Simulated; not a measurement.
# LDA, PBE, PBEsol and r²SCAN on HfPt

```
Hf Pt
1.0
     3.32978    0.00000    0.00000
     0.00000    3.32978    0.00000
     0.00000    0.00000    3.32978
Hf Pt
1 1
Direct
  0.00000 0.00000 0.00000
  0.50000 0.50000 0.50000
```

Atoms are numbered in the order listed.

The cell is the one relaxed in the Materials Project (mp-11455), not relaxed further here; entries there can be hypothetical.

No spin–orbit coupling, which matters for the heavy atoms here.

One fixed cell is solved with several functionals by PAW with the default files, scalar-relativistically. A positive pressure means that the functional wants a larger cell.

The PAW files were made with PBE; their cores are remade for each functional.

Settings: a Γ-centred 11×11×11 k mesh, Fermi–Dirac smearing of 0.03 eV, cutoff 500 eV, no spin polarisation; the PAW files were made with PBE, and the program remakes their frozen cores for this functional.

Cutoffs: r²SCAN 500 eV, LDA 420 eV, PBEsol 420 eV, PBE 420 eV.

```tsv
setting	P (GPa)	lowest level at Γ above −25 eV, from the valence-band top or, without a gap, the Fermi level (eV)
r²SCAN	?	?
LDA	-10.20	-12.60
PBEsol	-5.66	-12.54
PBE	1.08	-12.59
```

Q: Fill in "P (GPa)" for the row "r²SCAN".

A: -2.28.

Q: What belongs in the row "r²SCAN", column "lowest level at Γ above −25 eV, from the valence-band top or, without a gap, the Fermi level (eV)"?

A: -12.98.

Timing: 4 timed runs behind this (inputs of 2 atoms) took 4.2 to 16 s of wall time each, on one thread (processor not recorded). Launch command: `dft run input.yaml --threads 1 --pin off --max-ram 2048MiB --backend cpu --events-out ev --progress --plain --runs-dir out`. The program was a development build.
